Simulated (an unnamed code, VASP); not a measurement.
This is a calculation of CuO (Tenorite) for VASP 6.6.1.

INCAR

```
SYSTEM = CuO
ALGO = Normal ; EDIFF = 1E-7
ENCUT = 520 ; GGA = PE
ISIF = 2 ; ISMEAR = -1
LASPH = .TRUE. ; LCHARG = .FALSE.
LREAL = .FALSE. ; LWAVE = .FALSE.
NBANDS = 25 ; NELM = 100
PREC = Accurate ; SIGMA = 0.05
```

The input KPOINTS:

```
k-points
0
G
  10 10 5
  0 0 0
```

Contents of POSCAR:

```
CuO
1.0
    2.3755041962     -1.7359473225      0.0000000000
    2.3755041962      1.7359473225      0.0000000000
   -0.8718787375      0.0000000000      5.1260155593
Cu O
2 2
Direct
    0.4968000000      0.0032000000      0.5000000000
    0.0032000000      0.4968000000      0.0000000000
    0.4056000000      0.5714000000      0.7537000000
    0.5714000000      0.4056000000      0.2537000000
```

Potentials or basis: VASP PAW PBE potentials, release 64 (Cu, O).

Command:

```console
$ cat potpaw_PBE.64/Cu/POTCAR potpaw_PBE.64/O/POTCAR > POTCAR
$ mpirun -np 1 vasp_std > vasp.out
```

Q: Set up the same calculation for the unnamed code. Potentials there: unnamed-code PAW.

A: As run (the cutoff follows the program's own potentials):

input.yaml

```yaml
crystal:
  lattice:
    - [2.3755041962, -1.7359473225, 0.0]
    - [2.3755041962, 1.7359473225, 0.0]
    - [-0.8718787375, 0.0, 5.1260155593]
  atoms:
    - { symbol: Cu, position: [0.4968, 0.0032, 0.5] }
    - { symbol: Cu, position: [0.0032, 0.4968, 0.0] }
    - { symbol: O, position: [0.4056, 0.5714, 0.7537] }
    - { symbol: O, position: [0.5714, 0.4056, 0.2537] }
hamiltonian:
  xc: pbe
  pseudopotentials: { kind: paw }
kpoints:
  mp_grid: { grid: [10, 10, 5] }
scf:
  occupations: { method: fermi_dirac, width: 0.05 }
output:
  forces: true
  stress: true
  eigenvalues: true
```

Potentials or basis: unnamed-code PAW.

The run is started by

```sh
$ dft run input.yaml --threads 1 --pin off --max-ram 3584MiB --backend cpu --events-out ev --progress --plain --runs-dir out
```

Both were run:

|  | VASP | unnamed code | unnamed code less VASP |
| --- | --- | --- | --- |
| gap on the k mesh at the Fermi level (eV) | none | none | - |
| pressure (GPa) | -0.5 | -1.0 | -0.57 |
| largest component of the traceless stress (GPa) | 2.08 | 2.42 | +0.343 |
| rms of the force components (eV/Å) | 0.400 | 0.393 | -0.0071 |

Atom by atom the forces differ by 0.022 eV/Å (rms over components). A gap of «none» marks a metal or a gap that the smearing closes. With one functional, cell and mesh, what is left measures potentials, basis and numerics. The two sets of potentials don't hold the same shells in valence.

Caveats: the run has no spin polarisation; semilocal functionals often make such compounds metallic where correlation or magnetic order opens a gap, which also shifts bond lengths; the pressure holds a Pulay correction of +0.7 GPa for the finite cutoff (unnamed code).

How long it took:

- unnamed code: 15 s of wall time on 1 thread of an Intel Xeon at 2.3 GHz, started by `dft run input.yaml --threads 1 --pin off --max-ram 3584MiB --backend cpu --events-out ev --progress --plain --runs-dir out`.

Each time is that of a single run on a host shared with other jobs, which can slow it. A time includes anything else that the run computed. The unnamed code was a development build.
